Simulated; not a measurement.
The system is K3CrO8.

```
CELL_PARAMETERS angstrom
-3.34700 3.34700 3.78680
3.34700 -3.34700 3.78680
3.34700 3.34700 -3.78680
ATOMIC_POSITIONS crystal
Cr 0.00000 0.00000 0.00000
K 0.25000 0.75000 0.50000
K 0.75000 0.25000 0.50000
K 0.50000 0.50000 0.00000
O 0.19351 0.78029 0.00000
O 0.80649 0.80649 0.58678
O 0.78029 0.19351 0.00000
O 0.21971 0.21971 0.41322
O 0.95233 0.68267 0.00000
O 0.04767 0.04767 0.73034
O 0.68267 0.95233 0.00000
O 0.31733 0.31733 0.26966
```

* Program: an electronic-structure code
* Task: single point
* Functional: PBE
* Potentials or basis: built-in PAW
* Cutoff: 420 eV (not typed: the program's choice for these potentials)
* k mesh: 6 × 6 × 6
* Occupations: fermi-dirac, width 0.05 eV
* Spin: collinear spin, ferromagnetic start
* Starting moments: [3.0, 0.0, 0.0, 0.0, 0.0, 0.0, 0.0, 0.0, 0.0, 0.0, 0.0, 0.0] μB

On this cell: pressure 1.8 GPa; largest force 0.285 eV/Å; net moment 1.00 μB per cell; site moments Cr +0.94; K +0.00, -0.00; O -0.01, -0.02 μB; band gap on the k mesh 1.76 eV, indirect (least direct gap 1.95 eV).

The same run follows on a disturbed copy (atoms moved at random, drawn with an rms of 0.05 Å):

```
Cr K O
1.0
    -3.34700    3.34700    3.78680
     3.34700   -3.34700    3.78680
     3.34700    3.34700   -3.78680
Cr K O
1 3 8
Direct
  0.00306 0.00026 0.00335
  0.25219 0.75020 0.50444
  0.74232 0.24870 0.50029
  0.49282 0.50620 0.00455
  0.18754 0.77566 0.00140
  0.80368 0.80063 0.59000
  0.79014 0.20113 0.01334
  0.21991 0.21605 0.41202
  0.94842 0.68791 0.00490
  0.04370 0.04412 0.71896
  0.67703 0.95219 0.99964
  0.31976 0.31476 0.26654
```

**Question.** What does the disturbed cell give?

**Answer.** The energy moves by +8.1 meV/atom; pressure 1.2 GPa; largest force 1.203 eV/Å; net moment 1.00 μB per cell; site moments Cr +0.93; K +0.00, -0.00; O -0.01, -0.00, -0.02, -0.03 μB; band gap on the k mesh 1.74 eV, indirect (least direct gap 1.94 eV).

Forces on the atoms (eV/Å):
```
Cr   0.092 -1.159 -0.021
K   -0.065 -0.065 -0.032
K   -0.001  0.100  0.046
K   -0.116  0.072  0.026
O   -0.132  0.134 -0.051
O    0.238  0.125  0.755
O   -0.275 -0.009 -0.605
O   -0.055 -0.022  0.726
O   -0.238  0.195 -0.045
O    0.123  0.209 -1.179
O    0.104  0.195  1.043
O    0.324  0.225 -0.664
```

Stress tensor (GPa, compression positive):
```
 2.11 -0.40  0.64
-0.40  2.63  0.24
 0.64  0.24 -1.06
```

Caveats: a cell with one magnetic atom can't hold antiferromagnetic order, which such compounds often take.

A k mesh can miss the band edges.

Run times: of two timed runs behind this (PBE single point; inputs of 12 atoms), the shorter took 23 s of wall time and the longer 90 s, on 4 threads of Arm Neoverse V2. Launch command: `dft run input.yaml --threads 4 --pin off --max-ram 11264MiB --backend cpu --events-out ev --progress --plain --runs-dir out`. The hosts were shared with other jobs. The program was a development build.
